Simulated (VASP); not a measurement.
SiC (Moissanite 3C):

```
Si C
1.0
     0.00000    2.17900    2.17900
     2.17900    0.00000    2.17900
     2.17900    2.17900    0.00000
Si C
1 1
Direct
  0.00000 0.00000 0.00000
  0.75000 0.75000 0.75000
```

- Program: VASP 6.6.1
- Task: relaxation of cell and atoms
- Functional: revPBE
- Potentials or basis: VASP PAW PBE potentials, release 64 (Si, C)
- Cutoff: 600 eV
- k mesh: 10 × 10 × 10
- Occupations: fermi-dirac, width 0.05 eV
- Spin: no spin polarisation

At the start: pressure 5.2 GPa; volume 10.35 Å³/atom.

**Question.** Where does the relaxation end?

**Answer.** Over 3 steps the energy falls by 3.9 meV/atom and the volume is 10.60 Å³/atom (+2.4 %); space group F-43m (No. 216, to 0.05 Å).

The path:
```csv
step,energy change (eV),largest force (eV/Å),pressure (GPa),volume (Å³)
1,0.0000,0.0000,5.18,20.69
2,0.0000,0.0000,-4.77,21.71
3,-0.0079,0.0000,0.00,21.19
```

Final structure:
```
Si C
1.0
     0.00000    2.19639    2.19639
     2.19639    0.00000    2.19639
     2.19639    2.19639    0.00000
Si C
1 1
Cartesian
  0.0000 0.0000 0.0000
  3.2946 3.2946 3.2946
```

Caveat: the PAW data sets were made with another functional, which shifts forces and pressure a little.

The revPBE cell relaxation behind this (2 atoms in its input) took 25 s of wall time on one MPI rank of Intel Xeon Platinum 8375C (Ice Lake). The command was `mpirun -np 1 vasp_std > vasp.out`. The host was shared, so the time is rough.
